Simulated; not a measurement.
Sn on a Ga site in GaAs

The calculation used DFT PBEsol, scalar-relativistic, plane waves, PAW. Run with 420 eV cutoff, 3×3×3 k-mesh, Gaussian smearing of 0.02 eV, collinear spin in charge 0 alone.

Host crystal, relaxed:

```
CELL_PARAMETERS angstrom
0.00000 2.82898 2.82898
2.82898 0.00000 2.82898
2.82898 2.82898 0.00000
ATOMIC_POSITIONS crystal
Ga 0.00000 0.00000 0.00000
As 0.75000 0.75000 0.75000
```

Supercell of 32 atoms, rows in host cell vectors: -1 -1 3; -1 -1 -1; 3 -1 -1. Atoms relax at the host's cell from a start displaced at random by 0.06 Å near the defect, so other minima may exist. The cell is small, so energies carry finite-size errors of tenths of an eV. The host's Kohn–Sham gap is 0.43 eV. Atoms are taken from and returned to the elements' standard states. Charged cells are corrected for image charges with the computed static dielectric tensor (mean 16.2) and aligned with the host's potential at far atoms (alignment terms reach 0.21 eV; the program doubts the alignment in some charges, where it is up to 0.21 eV). No band-filling term is added, and the Fermi level counts from the host's valence band top.

Starting moments were lost in some runs.

Defect: Sn on a Ga site set at (0.000, 0.000, 0.000) of the host cell. Before relaxation its nearest neighbours are 4 As at 2.45 Å.

| charge | E_f at the valence band top (eV) | over the neutral state (eV) | moment (μB) | largest move (Å) | atoms near the site |
| --- | --- | --- | --- | --- | --- |
| +1 | 0.53 | -0.92 | 0.00 | 0.15 | 4 As at 2.60 Å |
| 0 | 1.45 | 0.00 | 0.00 | 0.16 | 4 As at 2.61 Å |

Among the charges computed the stable one is +1 at the valence band top and stays so across the gap. In charge 0 the extra carrier would gain by moving to a band edge of the host, so it isn't bound in the gap. In charge 0 the cell has partly filled bands: a level of the defect may be part filled, the carrier may sit in the host's bands, or levels may cross between the k points, so transitions that involve it are doubtful.

Cost: 3 runs of about 120 core-minutes in all, on Intel Xeon Processor @ 2.70GHz (shared hosts).